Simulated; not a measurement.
Runs of the program on CrSe2. It takes space group P-3m1 (No. 164, trigonal). Conventional cell: a = 3.528 Å, b = 3.528 Å, c = 5.773 Å, α = 90.00°, β = 90.00°, γ = 120.00°. Around Se (site symmetry 3m) lie 3 Cr at 2.49 Å. Cr (site symmetry -3m) has 6 Se at 2.49 Å as nearest neighbours. The cell comes from a database or a generator and needn't be the stable form of this composition.

```tsv
task	spin	cell	k mesh	smearing	points for each segment of the path	gap on the mesh (eV)	pressure (GPa)	moment (μB)	largest force (eV/Å)
band structure	collinear, ferromagnetic start	as given	9 × 9 × 5	fermi-dirac 0.05 eV	14	none	0.4	2.19	(b)
single point	collinear, ferromagnetic start	as given	9 × 9 × 5	gaussian 0.011 eV	-	none	(a)	2.19	0.12
relaxation of cell and atoms	collinear, ferromagnetic start	relaxed	9 × 9 × 5	fermi-dirac 0.05 eV	-	none	0.0	2.19	-
band structure	non-collinear, ferromagnetic start, SOC	as given	7 × 7 × 4	fermi-dirac 0.05 eV	14	none	0.4	2.18	0.09
```

Alike in all rows: level PBE; potentials or basis built-in PAW; cutoff (eV) 420.

Question: Fill in the values left out.

Answer: (a) 0.3; (b) 0.11.

Caveats: this functional lacks dispersion, which binds the layers, so the pressure and a relaxed spacing across them are unreliable; a cell with one magnetic atom can't hold antiferromagnetic order, which such compounds often take; the plane-wave basis is chosen anew once the cell has moved, so the energies of steps on either side of that aren't comparable (some runs); the thresholds are loose for stress (some runs).

A k mesh can miss the band edges, and rows without SOC leave out spin-orbit coupling on Se.

A gap of «none» marks a metal or a gap under the smearing width.

Wall time of the runs with 3 atoms in the input: PBE single point, 2.5 s; PBE band structure, 3.5 s; PBE cell relaxation, 10 s; PBE band structure with spin-orbit coupling, 24 s. They ran on 2 threads of AMD EPYC 9R45 (Zen 5). Launch command: `dft run input.yaml --threads 2 --pin off --max-ram 5632MiB --backend cpu --events-out ev --progress --plain --runs-dir out`. The times give a sense of scale, and aren't a controlled comparison. The hosts were shared with other jobs. The program was a development build.
